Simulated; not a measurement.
The system is PbO (Litharge).

```
Pb O
1.0
     3.99000    0.00000    0.00000
     0.00000    3.99000    0.00000
     0.00000    0.00000    5.01000
Pb O
2 2
Direct
  0.50000 0.00000 0.76000
  0.00000 0.50000 0.24000
  0.50000 0.50000 0.00000
  0.00000 0.00000 0.00000
```

Base run:

* Program: an electronic-structure code
* Functional: revPBE
* Potentials or basis: built-in PAW
* Cutoff: 420 eV
* Density cutoff: 1680 eV
* k mesh: 7 × 7 × 6
* Occupations: fermi-dirac, width 0.05 eV
* Spin: no spin polarisation

Its results: band gap on the k mesh 1.45 eV, indirect (least direct gap 2.43 eV); pressure 4.9 GPa; largest force 0.109 eV/Å.

Q: The run is repeated on the same cell with these changes: functional from revPBE to r2SCAN; cutoff from 420 eV to 500 eV; density cutoff from 1680 eV to 2000 eV. What comes out?

A: Band gap on the k mesh 1.71 eV, indirect (least direct gap 2.80 eV); pressure -0.3 GPa; largest force 0.395 eV/Å.

r2SCAN gives the wider gap, since meta-GGAs in the generalised Kohn-Sham scheme recover part of the derivative discontinuity.

Caveats: the k mesh misses the band edges, so the gap on the mesh is wider than the one along the path; spin-orbit coupling is left out, which as a rule narrows the gap of such compounds by several tenths of an eV; the PAW data sets come from PBE, with cores solved anew for the run's functional, which leaves a small shift of forces and pressure; the potentials were made for another functional, which shifts forces and pressure (some runs).

Not every run made on this cell is shown here.

Wall times with 4 atoms in the input: r2SCAN band structure, 8 s on 2 threads of Intel Xeon Platinum 8488C (Sapphire Rapids); revPBE band structure, 19 s on 2 threads of Intel Xeon at 2.5 GHz (Skylake/Cascade Lake). Launch command: `dft run input.yaml --threads 2 --pin off --max-ram 5632MiB --backend cpu --events-out ev --progress --plain --runs-dir out`. Each time covers all that its run computed. The hosts were shared, so the times are rough. The program was a development build.
